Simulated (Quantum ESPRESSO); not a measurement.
# Gd (Im-3m) in Quantum ESPRESSO: further runs

One crystal, Gd, is run at these levels: PBE+D3(BJ); tasks: single point, equation of state.

Everything below comes from runs of Quantum ESPRESSO 7.5. Logs are shortened: lines on timing, memory, paths and dates and some standing lists are left out, and cuts for length are marked.

## Step 1: Starting point

It takes space group Im-3m (No. 229, cubic). Conventional cell: a = 4.050 Å, b = 4.050 Å, c = 4.050 Å, α = 90.00°, β = 90.00°, γ = 90.00°. Around Gd (site symmetry m-3m) lie 8 Gd at 3.51 Å.

This isn't the form of Gd at room conditions, which is hcp.

## Step 2: Single point, PBE+D3(BJ), collinear spin, ferromagnetic start, 31.22 Å³/atom

pw.in reads:

```
&CONTROL
  calculation = 'scf'
  prefix = 'pwscf'
  outdir = './tmp'
  pseudo_dir = './pseudo'
  tprnfor = .true.
  tstress = .true.
  disk_io = 'nowf'
/
&SYSTEM
  ibrav = 0
  nat = 1
  ntyp = 1
  ecutwfc = 55
  ecutrho = 440
  nbnd = 18
  occupations = 'smearing'
  smearing = 'fd'
  degauss = 0.00367493
  nspin = 2
  starting_magnetization(1) = 0.3889
  vdw_corr = 'grimme-d3'
  dftd3_version = 4
/
&ELECTRONS
  conv_thr = 2d-10
  electron_maxstep = 120
  mixing_beta = 0.3
/
ATOMIC_SPECIES
Gd   157.2500 Gd.paw.z_18.atompaw.wentzcovitch.v1.2.upf
CELL_PARAMETERS angstrom
  -1.9836618701    1.9836618701    1.9836618701
   1.9836618701   -1.9836618701    1.9836618701
   1.9836618701    1.9836618701   -1.9836618701
ATOMIC_POSITIONS crystal
Gd     0.0000000000    0.0000000000    0.0000000000
K_POINTS automatic
9 9 9 0 0 0
```

Potentials or basis: SSSP 1.3 efficiency PBE.

Started as:

```bash
$ OMP_NUM_THREADS=1 pw.x -in pw.in > pw.out
```

pw.out:

```text
This program is part of the open-source Quantum ESPRESSO suite
     for quantum simulation of materials; please cite
         "P. Giannozzi et al., J. Phys.:Condens. Matter 21 395502 (2009);
         "P. Giannozzi et al., J. Phys.:Condens. Matter 29 465901 (2017);
         "P. Giannozzi et al., J. Chem. Phys. 152 154105 (2020);
     in publications or presentations arising from this work. More details at

     file Gd.paw.z_18.atompaw.wentzcovitch.v1.2.upf: wavefunction(s)  6S 0P 5D 0D 4F 0F renormalized
     Message from routine setup:
     using ibrav=0 with symmetry is DISCOURAGED, use correct ibrav instead

     G-vector sticks info
     --------------------
     sticks:   dense  smooth     PW     G-vecs:    dense   smooth      PW
     Sum        1399     693    217                32997    11537    1985

     Using Slab Decomposition

     bravais-lattice index     =            0
     lattice parameter (alat)  =       6.4927  a.u.
     unit-cell volume          =     210.6976 (a.u.)^3
     number of atoms/cell      =            1
     number of atomic types    =            1
     number of electrons       =        18.00
     number of Kohn-Sham states=           18
     kinetic-energy cutoff     =      55.0000  Ry
     charge density cutoff     =     440.0000  Ry
     scf convergence threshold =      2.0E-10
     mixing beta               =       0.3000
     number of iterations used =            8  plain     mixing
     Exchange-correlation= SLA PW PBX PBC
                           (   1   4   3   4   0   0   0)

     celldm(1)=   6.492727  celldm(2)=   0.000000  celldm(3)=   0.000000
     celldm(4)=   0.000000  celldm(5)=   0.000000  celldm(6)=   0.000000

     crystal axes: (cart. coord. in units of alat)
               a(1) = (  -0.577350   0.577350   0.577350 )
               a(2) = (   0.577350  -0.577350   0.577350 )
               a(3) = (   0.577350   0.577350  -0.577350 )

     reciprocal axes: (cart. coord. in units 2 pi/alat)
               b(1) = ( -0.000000  0.866025  0.866025 )
               b(2) = (  0.866025 -0.000000  0.866025 )
               b(3) = (  0.866025  0.866025  0.000000 )

     PseudoPot. # 1 for Gd read from file:
     Gd.paw.z_18.atompaw.wentzcovitch.v1.2.upf
     Pseudo is Projector augmented-wave + core cor, Zval = 18.0
     Generated using ATOMPAW code
     Shape of augmentation charge: BESSEL
     Using radial grid of 1110 points,  8 beta functions with:
                l(1) =   0
                l(2) =   0
                l(3) =   1
                l(4) =   1
                l(5) =   2
                l(6) =   2
                l(7) =   3
                l(8) =   3
     Q(r) pseudized with 0 coefficients

     atomic species   valence    mass     pseudopotential
     Gd               18.00   157.25000     Gd( 1.00)

     Starting magnetic structure
     atomic species   magnetization
     Gd              0.389

     48 Sym. Ops., with inversion, found

   Cartesian axes

     site n.     atom                  positions (alat units)
         1        Gd     tau(   1) = (   0.0000000   0.0000000   0.0000000  )

     --------------------------------------------
     DFT-D3 Dispersion Correction (3-body terms):
     --------------------------------------------
       Reference C6 values for interpolation:

         atom   Coordination number   C6
         Gd         0.000          3783.34
         Gd         2.873          1190.73

       Values used:

         atom   Coordination number  R0_AB[au]  C6      C8
         Gd        11.315            3.897   1190.73 222922.41

         Molecular C6 ( Ry / a.u.^6 ) =      1190.73

     number of k points=    35  Fermi-Dirac smearing, width (Ry)=  0.0037
                       cart. coord. in units 2pi/alat
        k(    1) = (   0.0000000   0.0000000   0.0000000), wk =   0.0013717
        k(    2) = (   0.0962250   0.0962250   0.0000000), wk =   0.0164609
        k(    3) = (   0.1924501   0.1924501   0.0000000), wk =   0.0164609
        k(    4) = (   0.2886751   0.2886751   0.0000000), wk =   0.0164609
        k(    5) = (   0.3849002   0.3849002   0.0000000), wk =   0.0164609
        k(    6) = (   0.1924501   0.0962250   0.0962250), wk =   0.0329218
[... 27 lines left out ...]
        k(   34) = (  -0.7698004  -0.0962250  -0.0962250), wk =   0.0109739
        k(   35) = (   0.0000000   0.0000000   0.7698004), wk =   0.0082305

     Dense  grid:    32997 G-vectors     FFT dimensions: (  45,  45,  45)

     Smooth grid:    11537 G-vectors     FFT dimensions: (  32,  32,  32)

     Generating pointlists ...
     new r_m :   0.4125 (alat units)  2.6782 (a.u.) for type    1

     Initial potential from superposition of free atoms

     starting charge      17.9948, renormalised to      18.0000
     Starting wfcs are   32 randomized atomic wfcs

     Self-consistent Calculation

     iteration #  1     ecut=    55.00 Ry     beta= 0.30
[... 48 lines left out ...]

     Magnetic moment per site  (integrated on atomic sphere of radius R)
     atom   1 (R=0.412)  charge= 16.3637  magn=  7.3225

     End of self-consistent calculation

 ------ SPIN UP ------------

          k = 0.0000 0.0000 0.0000 (  1481 PWs)   bands (ev):

   -32.1624  -9.1302  -9.1302  -9.1302   7.9613   8.4222   8.4222   8.4222
     8.5763   8.5763   8.5763   8.6116  14.4167  14.4167  14.4167  16.7928
    16.7928  23.8790

          k = 0.0962 0.0962 0.0000 (  1461 PWs)   bands (ev):

   -32.1524  -9.2356  -9.1626  -9.1308   8.3326   8.4273   8.4316   8.4343
     8.5643   8.5688   8.5715   8.5970  14.1658  14.3103  14.8152  16.4479
    16.8024  24.2042

          k = 0.1925 0.1925 0.0000 (  1453 PWs)   bands (ev):

   -32.1269  -9.4926  -9.2434  -9.1324   8.4369   8.4582   8.4669   8.5290
     8.5367   8.5631   8.5893   9.2870  13.6100  13.8409  15.9470  16.3158
    16.8978  24.3270

          k = 0.2887 0.2887 0.0000 (  1450 PWs)   bands (ev):

   -32.0978  -9.7697  -9.3334  -9.1343   8.4401   8.4818   8.4856   8.5081
     8.5273   8.5627   8.5898  10.2483  13.0715  13.6276  16.6306  17.1578
    17.6211  23.0537

          k = 0.3849 0.3849 0.0000 (  1454 PWs)   bands (ev):

   -32.0787  -9.9428  -9.3911  -9.1356   8.4374   8.4615   8.4720   8.5379
     8.5590   8.5679   8.5907  10.5517  12.7562  14.2679  16.7438  17.4685
    19.3023  21.9427
[... 159 lines left out ...]
   -32.0459  -9.6842  -9.5616  -9.5616   8.4328   8.4749   8.5071   8.5071
     8.5080   8.5646   8.5646  11.6325  12.0166  15.6435  15.6435  17.2732
    17.4157  24.5036

          k = 0.0000-0.0962 0.6736 (  1439 PWs)   bands (ev):

   -32.0305  -9.7609  -9.6261  -9.5762   8.4143   8.4772   8.4901   8.5022
     8.5464   8.5770   8.5771  11.5210  11.6383  15.9247  15.9651  18.6784
    18.6961  21.9405

          k =-0.7698-0.0962-0.0962 (  1445 PWs)   bands (ev):

   -32.0233  -9.7223  -9.7223  -9.5883   8.4059   8.4880   8.4880   8.4903
     8.5699   8.5699   8.5891  11.3878  11.3878  15.8307  17.8348  17.8348
    20.7976  20.8091

          k = 0.0000 0.0000 0.7698 (  1448 PWs)   bands (ev):

   -32.0163  -9.7113  -9.6924  -9.6924   8.3980   8.4853   8.4924   8.4924
     8.5781   8.5884   8.5884  11.1280  11.1516  17.7387  17.7387  18.6923
    18.9160  20.8260

 ------ SPIN DOWN ----------

          k = 0.0000 0.0000 0.0000 (  1481 PWs)   bands (ev):

   -28.9585  -6.6670  -6.6670  -6.6670   8.8366  13.5554  13.5554  13.5554
    13.9015  13.9015  13.9015  14.0051  15.6761  15.6761  15.6761  17.8605
    17.8605  24.8622

          k = 0.0962 0.0962 0.0000 (  1461 PWs)   bands (ev):

   -28.9460  -6.7959  -6.7051  -6.6683   9.2262  13.5283  13.5605  13.5611
    13.8689  13.8751  13.8879  13.9595  15.4325  15.5951  16.1381  17.5365
    17.8976  25.2032

          k = 0.1925 0.1925 0.0000 (  1453 PWs)   bands (ev):

   -28.9143  -7.1073  -6.7998  -6.6717  10.2123  13.4618  13.5692  13.5815
    13.7947  13.8076  13.8665  13.9399  14.8920  15.1642  17.3603  17.4931
    18.0511  25.3834

          k = 0.2887 0.2887 0.0000 (  1450 PWs)   bands (ev):

   -28.8778  -7.4386  -6.9047  -6.6757  11.1660  13.5094  13.5693  13.6298
    13.7384  13.7816  13.8661  13.9392  14.3504  14.9164  17.8677  18.3681
    19.1050  24.0503

          k = 0.3849 0.3849 0.0000 (  1454 PWs)   bands (ev):

   -28.8539  -7.6438  -6.9717  -6.6783  11.4505  13.5639  13.6150  13.7146
    13.7373  13.8363  13.8791  13.9403  13.9599  15.4239  17.9708  18.7266
    20.8571  22.8755
[... 159 lines left out ...]
   -28.8140  -7.3321  -7.1740  -7.1740  12.4937  12.5095  13.6406  13.6526
    13.6893  13.6893  13.8756  13.8756  14.1376  17.0022  17.0022  18.5458
    18.8870  25.9476

          k = 0.0000-0.0962 0.6736 (  1439 PWs)   bands (ev):

   -28.7951  -7.4149  -7.2495  -7.1934  12.2003  12.3936  13.6289  13.6336
    13.6982  13.7277  13.8982  13.9181  13.9956  17.2713  17.3308  19.9657
    20.1910  23.3286

          k =-0.7698-0.0962-0.0962 (  1445 PWs)   bands (ev):

   -28.7862  -7.3654  -7.3654  -7.2053  12.1192  12.1192  13.6229  13.6478
    13.7147  13.7147  13.9211  13.9365  13.9365  17.1880  19.2172  19.2172
    22.1676  22.1958

          k = 0.0000 0.0000 0.7698 (  1448 PWs)   bands (ev):

   -28.7777  -7.3516  -7.3272  -7.3272  11.8598  11.9207  13.6218  13.6930
    13.6984  13.6984  13.9195  13.9195  13.9430  19.1201  19.1201  20.1776
    20.1815  22.2142

     the Fermi energy is    13.1135 ev

!    total energy              =    -684.02477218 Ry
     total all-electron energy =      -684.024772 Ry
     estimated scf accuracy    <          3.6E-11 Ry
     smearing contrib. (-TS)   =      -0.00092855 Ry
     internal energy E=F+TS    =    -684.02384364 Ry

     The total energy is F=E-TS. E is the sum of the following terms:
     one-electron contribution =     -99.68884533 Ry
     hartree contribution      =      62.17990435 Ry
     xc contribution           =     -23.62202952 Ry
     ewald contribution        =    -157.27453785 Ry
     DFT-D3 Dispersion         =      -0.03223018 Ry
     one-center paw contrib.   =    -465.58610511 Ry

     total magnetization       =     7.59 Bohr mag/cell
     absolute magnetization    =     7.59 Bohr mag/cell

     convergence has been achieved in  18 iterations

     Forces acting on atoms (cartesian axes, Ry/au):

     atom    1 type  1   force =     0.00000000    0.00000000    0.00000000

     Total force =     0.000000     Total SCF correction =     0.000000

     Computing stress (Cartesian axis) and pressure

          total   stress  (Ry/bohr**3)                   (kbar)     P=        0.46
   0.00000316   0.00000000   0.00000000            0.46        0.00        0.00
   0.00000000   0.00000316   0.00000000            0.00        0.46        0.00
   0.00000000   0.00000000   0.00000316            0.00        0.00        0.46

=------------------------------------------------------------------------------=
   JOB DONE.
=------------------------------------------------------------------------------=
```

Run time: 86 s. Hardware: 1 thread of Arm Neoverse V1, shared host; peak memory 0.38 GiB.

What came out:

```yaml
Free_energy: -9306.6311 eV
Pressure: 0.0 GPa
Band_gap_on_the_k_mesh: none (metal or under the smearing width)
Net_moment: 7.59 μB per cell
Absolute_moment: 7.59 μB per cell
Site_moments: Gd +7.32 μB
Valence_electrons_inside_the_program's_atomic_spheres: Gd 16.36
```

Caveat: spin-orbit coupling is left out, which moves the levels of the heavy elements; pairwise dispersion overbinds metals, which lowers pressure and volume.

## Step 3: Single point, PBE+D3(BJ), collinear spin, ferromagnetic start, 31.89 Å³/atom

pw.in: that of step 2 with these lines changed.

```diff
@@ -32,5 +32,5 @@
 CELL_PARAMETERS angstrom
-  -1.9836618701    1.9836618701    1.9836618701
-   1.9836618701   -1.9836618701    1.9836618701
-   1.9836618701    1.9836618701   -1.9836618701
+  -1.9976317802    1.9976317802    1.9976317802
+   1.9976317802   -1.9976317802    1.9976317802
+   1.9976317802    1.9976317802   -1.9976317802
 ATOMIC_POSITIONS crystal
```

Potentials or basis: SSSP 1.3 efficiency PBE.

Started as:

```bash
$ OMP_NUM_THREADS=1 pw.x -in pw.in > pw.out
```

Wall time 95 s (1 thread of Arm Neoverse V1, shared host); peak memory 0.39 GiB.

It converged, with:

- Free energy: -9306.6298 eV
- Pressure: -0.7 GPa
- Band gap on the k mesh: none (metal or under the smearing width)
- Net moment: 7.60 μB per cell
- Absolute moment: 7.60 μB per cell
- Site moments: Gd +7.33 μB
- Valence electrons inside the program's atomic spheres: Gd 16.38

Caveat: spin-orbit coupling is left out, which moves the levels of the heavy elements; pairwise dispersion overbinds metals, which lowers pressure and volume.

## Step 4: Single point, PBE+D3(BJ), collinear spin, ferromagnetic start, 32.55 Å³/atom

pw.in: that of step 3 with these lines changed.

```diff
@@ -32,5 +32,5 @@
 CELL_PARAMETERS angstrom
-  -1.9976317802    1.9976317802    1.9976317802
-   1.9976317802   -1.9976317802    1.9976317802
-   1.9976317802    1.9976317802   -1.9976317802
+  -2.0114089865    2.0114089865    2.0114089865
+   2.0114089865   -2.0114089865    2.0114089865
+   2.0114089865    2.0114089865   -2.0114089865
 ATOMIC_POSITIONS crystal
```

Started as:

```bash
$ OMP_NUM_THREADS=1 pw.x -in pw.in > pw.out
```

Run time: 93 s. Hardware: 1 thread of Arm Neoverse V1, shared host; peak memory 0.39 GiB.

It converged, with:

```
Free energy                                           : -9306.6256 eV
Pressure                                              : -1.4 GPa
Band gap on the k mesh                                : none (metal or under the smearing width)
Net moment                                            : 7.61 μB per cell
Absolute moment                                       : 7.61 μB per cell
Site moments                                          : Gd +7.33 μB
Valence electrons inside the program's atomic spheres : Gd 16.39
```

Caveat: spin-orbit coupling is left out, which moves the levels of the heavy elements; pairwise dispersion overbinds metals, which lowers pressure and volume.

## Step 5: Single point, PBE+D3(BJ), collinear spin, ferromagnetic start, 33.22 Å³/atom

pw.in: that of step 4 with these lines changed.

```diff
@@ -32,5 +32,5 @@
 CELL_PARAMETERS angstrom
-  -2.0114089865    2.0114089865    2.0114089865
-   2.0114089865   -2.0114089865    2.0114089865
-   2.0114089865    2.0114089865   -2.0114089865
+  -2.0250000000    2.0250000000    2.0250000000
+   2.0250000000   -2.0250000000    2.0250000000
+   2.0250000000    2.0250000000   -2.0250000000
 ATOMIC_POSITIONS crystal
```

Started as:

```bash
$ OMP_NUM_THREADS=1 pw.x -in pw.in > pw.out
```

It took 92 s on 1 thread of Arm Neoverse V1, shared host; peak memory 0.4 GiB.

The run converged. Its results:

* Free energy: -9306.6186 eV
* Pressure: -2.0 GPa
* Band gap on the k mesh: none (metal or under the smearing width)
* Net moment: 7.62 μB per cell
* Absolute moment: 7.62 μB per cell
* Site moments: Gd +7.34 μB
* Valence electrons inside the program's atomic spheres: Gd 16.40

Caveat: spin-orbit coupling is left out, which moves the levels of the heavy elements; pairwise dispersion overbinds metals, which lowers pressure and volume.

## Step 6: Single point, PBE+D3(BJ), collinear spin, ferromagnetic start, 33.88 Å³/atom

pw.in: that of step 5 with these lines changed.

```diff
@@ -32,5 +32,5 @@
 CELL_PARAMETERS angstrom
-  -2.0250000000    2.0250000000    2.0250000000
-   2.0250000000   -2.0250000000    2.0250000000
-   2.0250000000    2.0250000000   -2.0250000000
+  -2.0384109869    2.0384109869    2.0384109869
+   2.0384109869   -2.0384109869    2.0384109869
+   2.0384109869    2.0384109869   -2.0384109869
 ATOMIC_POSITIONS crystal
```

Potentials or basis: SSSP 1.3 efficiency PBE.

Started as:

```bash
$ OMP_NUM_THREADS=1 pw.x -in pw.in > pw.out
```

Run time: 1.7 min. Hardware: 1 thread of Arm Neoverse V1, shared host; peak memory 0.41 GiB.

The run converged. Its results:

```yaml
Free_energy: -9306.6092 eV
Pressure: -2.6 GPa
Band_gap_on_the_k_mesh: none (metal or under the smearing width)
Net_moment: 7.63 μB per cell
Absolute_moment: 7.63 μB per cell
Site_moments: Gd +7.35 μB
Valence_electrons_inside_the_program's_atomic_spheres: Gd 16.41
```

Caveat: spin-orbit coupling is left out, which moves the levels of the heavy elements; pairwise dispersion overbinds metals, which lowers pressure and volume.

## Step 7: Single point, PBE+D3(BJ), collinear spin, ferromagnetic start, 34.54 Å³/atom

pw.in: that of step 6 with these lines changed.

```diff
@@ -32,5 +32,5 @@
 CELL_PARAMETERS angstrom
-  -2.0384109869    2.0384109869    2.0384109869
-   2.0384109869   -2.0384109869    2.0384109869
-   2.0384109869    2.0384109869   -2.0384109869
+  -2.0516477927    2.0516477927    2.0516477927
+   2.0516477927   -2.0516477927    2.0516477927
+   2.0516477927    2.0516477927   -2.0516477927
 ATOMIC_POSITIONS crystal
```

Started as:

```bash
$ OMP_NUM_THREADS=1 pw.x -in pw.in > pw.out
```

It took 1.8 min on 1 thread of Arm Neoverse V1, shared host; peak memory 0.42 GiB.

The run converged. Its results:

```yaml
Free_energy: -9306.5977 eV
Pressure: -3.1 GPa
Band_gap_on_the_k_mesh: none (metal or under the smearing width)
Net_moment: 7.64 μB per cell
Absolute_moment: 7.64 μB per cell
Site_moments: Gd +7.35 μB
Valence_electrons_inside_the_program's_atomic_spheres: Gd 16.42
```

Caveat: spin-orbit coupling is left out, which moves the levels of the heavy elements; pairwise dispersion overbinds metals, which lowers pressure and volume.

## Step 8: Single point, PBE+D3(BJ), collinear spin, ferromagnetic start, 35.21 Å³/atom

pw.in: that of step 7 with these lines changed.

```diff
@@ -32,5 +32,5 @@
 CELL_PARAMETERS angstrom
-  -2.0516477927    2.0516477927    2.0516477927
-   2.0516477927   -2.0516477927    2.0516477927
-   2.0516477927    2.0516477927   -2.0516477927
+  -2.0647159654    2.0647159654    2.0647159654
+   2.0647159654   -2.0647159654    2.0647159654
+   2.0647159654    2.0647159654   -2.0647159654
 ATOMIC_POSITIONS crystal
```

Started as:

```bash
$ OMP_NUM_THREADS=1 pw.x -in pw.in > pw.out
```

Wall time 2.4 min (1 thread of Arm Neoverse V1, shared host); peak memory 0.42 GiB.

It converged, with:

- Free energy: -9306.5840 eV
- Pressure: -3.6 GPa
- Band gap on the k mesh: none (metal or under the smearing width)
- Net moment: 7.65 μB per cell
- Absolute moment: 7.65 μB per cell
- Site moments: Gd +7.36 μB
- Valence electrons inside the program's atomic spheres: Gd 16.43

Caveat: spin-orbit coupling is left out, which moves the levels of the heavy elements; pairwise dispersion overbinds metals, which lowers pressure and volume.

## Step 9: Equation of state, PBE+D3(BJ), collinear spin, ferromagnetic start

Potentials or basis: SSSP 1.3 efficiency PBE.

This step only gathers the single runs of the series.

What came out:

```yaml
Equilibrium_volume: "31.28 Å³/atom (rough: see the caveat)"
Bulk_modulus: 37 GPa (rough)
```

Energy against volume, from the lowest point:
| volume (Å³/atom) | energy (meV/atom) |
| --- | --- |
| 31.222 | 0.00 |
| 31.886 | 1.30 |
| 32.551 | 5.58 |
| 33.215 | 12.55 |
| 33.879 | 21.93 |
| 34.544 | 33.49 |
| 35.208 | 47.10 |

Caveat: the minimum lies near or beyond the end of the volumes run; spin-orbit coupling is left out, which moves the levels of the heavy elements. The state reached can hang on the start; a lower one may exist.
